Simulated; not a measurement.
A run of the program is set up as follows.

File input.yaml:

```yaml
crystal:
  lattice:
    - [3.155, 0.0, 0.0]
    - [0.0, 4.092, 0.0]
    - [0.0, 0.0, 6.956]
  atoms:
    - { symbol: Te, position: [0.5, 0.5, 0.7787] }
    - { symbol: Te, position: [0.0, 0.0, 0.2213] }
    - { symbol: Cu, position: [0.5, 0.0, 0.5473] }
    - { symbol: Cu, position: [0.0, 0.5, 0.4527] }
hamiltonian:
  xc: pbesol
  pseudopotentials: { kind: paw }
  hubbard: { sites: [{ species: Cu, l: d, u_eff: 4.0 }] }
kpoints:
  mp_grid: { grid: [8, 7, 4] }
scf:
  occupations: { method: fermi_dirac, width: 0.05 }
  n_extra_bands: 10
output:
  forces: true
  stress: true
  eigenvalues: true
  dos: { projected: true, de: 0.05, nscf_kmesh: { grid: [12, 11, 6] } }
```

Potentials or basis: built-in PAW.

The run is started by

```console
$ dft run input.yaml --threads 2 --pin off --max-ram 5632MiB --backend cpu --events-out ev --progress --plain --runs-dir out
```

**Question.** What does it give for the band gap on the k mesh?

**Answer.** None (metal or under the smearing width).

**Question.** What does it give for the pressure?

**Answer.** -2.1 GPa.

Eigenvalues of the final occupation matrices:
```tsv
site	spin	trace	eigenvalues
site 1	1	4.93	0.97 0.99 0.99 0.99 0.99
site 2	1	4.93	0.97 0.99 0.99 0.99 0.99
```

Caveat: this functional lacks dispersion, which binds the layers, so the pressure and a relaxed spacing across them are unreliable; U without spin polarisation on a metal has little footing; the PAW data sets come from PBE, with cores solved anew for the run's functional, which leaves a small shift of forces and pressure; the U is typed as a test and isn't derived for this compound; the density of states is complete only up to the lowest level of the last band computed. The run has no spin-orbit coupling, so splittings on Te are missing.

Run time: the run behind this (4 atoms in its input) took 12 s on 2 threads of Intel Xeon 6975P-C (Granite Rapids), with a peak memory of 0.81 GiB. The host was shared, so the time is rough. The program was a development build.
